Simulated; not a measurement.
Geometry optimisation: input, command and trajectory.

```yaml
crystal:
  lattice:
    - [4.3847557498, -2.9534255646, 0.0313772968]
    - [2.1933943373, 1.4782900609, 0.01348409]
    - [-0.3918430263, -0.0034734477, 4.3232980901]
  atoms:
    - { symbol: V, position: [0.3749367822, 0.7548249693, 0.7477131881] }
    - { symbol: V, position: [0.8887495553, 0.771415732, 0.7270795728] }
    - { symbol: V, position: [0.1250632178, 0.2451750307, 0.2522868119] }
    - { symbol: V, position: [0.6112504447, 0.228584268, 0.2729204272] }
    - { symbol: H, position: [0.75, 0.5, 0.0] }
basis:
  ecutwfc: 420
kpoints:
  mp_grid: { grid: [6, 12, 8] }
hamiltonian:
  xc: pbe
scf:
  occupations: { method: gaussian, width: 0.1 }
output:
  forces: true
  stress: true
  eigenvalues: true
relax:
  adjacent_minimum: "off"
  f_tol: 0.025
  max_steps: 70
  cell: { stress_tol: 0.12 }
```

```bash
dft run input.yaml --threads 2 --pin off --max-ram 5120MiB --backend cpu --events-out ev --progress --plain --runs-dir out
```

The calculation used DFT PBE, scalar-relativistic, plane waves, PAW.

Of 7 frames 7 are shown, positions in Å and forces in eV/Å; the SCF threshold varies from step to step. Steps run on the plane waves of an earlier cell, with a Pulay correction in the pressure. The basis is chosen afresh for the last frame, the zero of the energies, and can be on the way; energy and pressure step there, also at an unchanged geometry.

```xyz
5
Lattice="4.3848 -2.9534 0.0314 2.1934 1.4783 0.0135 -0.3918 -0.0035 4.3233" Properties=species:S:1:pos:R:3:forces:R:3 pbc="T T T" step=1 free_energy_over_end_meV_per_atom=0.23 pressure_GPa=0.29
V     3.0066    0.0059    3.2545   -0.0060   -0.0110    0.0160
V     5.3041   -1.4870    3.1817   -0.0020    0.0290    0.0210
V     0.9873   -0.0078    1.0979    0.0060    0.0110   -0.0160
V     3.0746   -1.4683    1.2022    0.0020   -0.0290   -0.0210
H     4.3853   -1.4759    0.0303    0.0000    0.0000    0.0000
5
Lattice="4.3806 -2.9558 0.0383 2.1925 1.4813 0.0176 -0.3842 -0.0027 4.3286" Properties=species:S:1:pos:R:3:forces:R:3 pbc="T T T" step=2 free_energy_over_end_meV_per_atom=0.14 pressure_GPa=-0.11
V     3.0085    0.0059    3.2643   -0.0030    0.0090    0.0120
V     5.3066   -1.4835    3.1951   -0.0040    0.0010    0.0120
V     0.9902   -0.0053    1.1010    0.0030   -0.0090   -0.0120
V     3.0727   -1.4716    1.2086    0.0040   -0.0010   -0.0120
H     4.3818   -1.4762    0.0375    0.0000    0.0000    0.0000
5
Lattice="4.3752 -2.9546 0.0368 2.1907 1.4820 0.0182 -0.3839 -0.0009 4.3314" Properties=species:S:1:pos:R:3:forces:R:3 pbc="T T T" step=3 free_energy_over_end_meV_per_atom=0.10 pressure_GPa=-0.05
V     3.0050    0.0083    3.2668   -0.0030    0.0080    0.0070
V     5.3002   -1.4801    3.1965    0.0020   -0.0040    0.0070
V     0.9894   -0.0045    1.1011    0.0030   -0.0080   -0.0070
V     3.0693   -1.4707    1.2083   -0.0020    0.0040   -0.0070
H     4.3767   -1.4750    0.0367    0.0000    0.0000    0.0000
5
Lattice="4.3621 -2.9502 0.0298 2.1871 1.4843 0.0204 -0.3843 0.0071 4.3402" Properties=species:S:1:pos:R:3:forces:R:3 pbc="T T T" step=4 free_energy_over_end_meV_per_atom=0.04 pressure_GPa=-0.01
V     2.9967    0.0181    3.2737    0.0010   -0.0010   -0.0050
V     5.2857   -1.4691    3.1995    0.0090   -0.0020   -0.0030
V     0.9872   -0.0018    1.1018   -0.0010    0.0010    0.0050
V     3.0603   -1.4648    1.2058   -0.0090    0.0020    0.0030
H     4.3652   -1.4705    0.0326    0.0000    0.0000    0.0000
5
Lattice="4.3586 -2.9465 0.0267 2.1874 1.4854 0.0219 -0.3843 0.0113 4.3412" Properties=species:S:1:pos:R:3:forces:R:3 pbc="T T T" step=5 free_energy_over_end_meV_per_atom=0.03 pressure_GPa=0.05
V     2.9955    0.0231    3.2740    0.0010    0.0010   -0.0030
V     5.2836   -1.4619    3.1989    0.0030   -0.0030   -0.0030
V     0.9868    0.0004    1.1024   -0.0010   -0.0010    0.0030
V     3.0573   -1.4611    1.2042   -0.0030    0.0030    0.0030
H     4.3626   -1.4672    0.0309    0.0000    0.0000    0.0000
5
Lattice="4.3573 -2.9395 0.0213 2.1917 1.4894 0.0243 -0.3848 0.0182 4.3385" Properties=species:S:1:pos:R:3:forces:R:3 pbc="T T T" step=6 free_energy_over_end_meV_per_atom=0.02 pressure_GPa=0.00
V     2.9985    0.0342    3.2708   -0.0010   -0.0060    0.0040
V     5.2851   -1.4485    3.1944    0.0050    0.0010   -0.0020
V     0.9870    0.0036    1.1028    0.0010    0.0060   -0.0040
V     3.0577   -1.4532    1.2005   -0.0050   -0.0010    0.0020
H     4.3638   -1.4599    0.0282    0.0000    0.0000    0.0000
5
Lattice="4.3573 -2.9395 0.0213 2.1917 1.4894 0.0243 -0.3848 0.0182 4.3385" Properties=species:S:1:pos:R:3:forces:R:3 pbc="T T T" step=7 free_energy_over_end_meV_per_atom=0.00 pressure_GPa=0.00
V     2.9985    0.0342    3.2708   -0.0010   -0.0060    0.0040
V     5.2851   -1.4485    3.1944    0.0040    0.0010   -0.0020
V     0.9870    0.0036    1.1028    0.0010    0.0060   -0.0040
V     3.0577   -1.4532    1.2005   -0.0040   -0.0010    0.0020
H     4.3638   -1.4599    0.0282    0.0000    0.0000    0.0000
```

It took 110 s on 2 threads of Arm Neoverse V1, on a shared host, peak memory 0.65 GiB.